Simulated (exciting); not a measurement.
## InTe: single point with PBE

Crystal: InTe.

```
Te In
1.0
     3.88236    0.00000    0.00000
     0.00000    3.88236    0.00000
     0.00000    0.00000    3.88236
Te In
1 1
Cartesian
  1.9412 1.9412 1.9412
  0.0000 0.0000 0.0000
```

The cell comes from a database or a generator and needn't be the stable form of this composition.

| Property | Result |
| --- | --- |
| Program | exciting sodium |
| Task | single point |
| Functional | PBE |
| Potentials or basis | all-electron LAPW+lo, shipped species files, valence relativity iora* |
| rgkmax | 9 |
| k mesh | 7 × 7 × 7 |
| Occupations | gaussian, width 0.05 eV |
| Spin | no spin polarisation |

The band gap on the k mesh is none (metal or under the smearing width) and the all electrons inside the program's atomic spheres are Te 48.98; In 46.60 (radii Te 2.3, In 2.3 bohr).

Levels at points of the mesh, in eV from the Fermi level:
| k point | band 15 | band 16 | band 17 | band 18 | band 19 | band 20 | band 21 | band 22 |
| --- | --- | --- | --- | --- | --- | --- | --- | --- |
| (0.00, 0.00, 0.00) | -3.34 | -1.36 | -1.36 | -1.36 | 4.13 | 4.13 | 7.06 | 7.06 |

Run time: 81 s on 1 thread of Arm Neoverse V1, on a shared host, peak memory 0.15 GiB.

Caveat: the log's total energy holds no entropy term; the free energy is that total less TS from the occupations. Spin-orbit coupling is left out, which matters for the levels of Te.
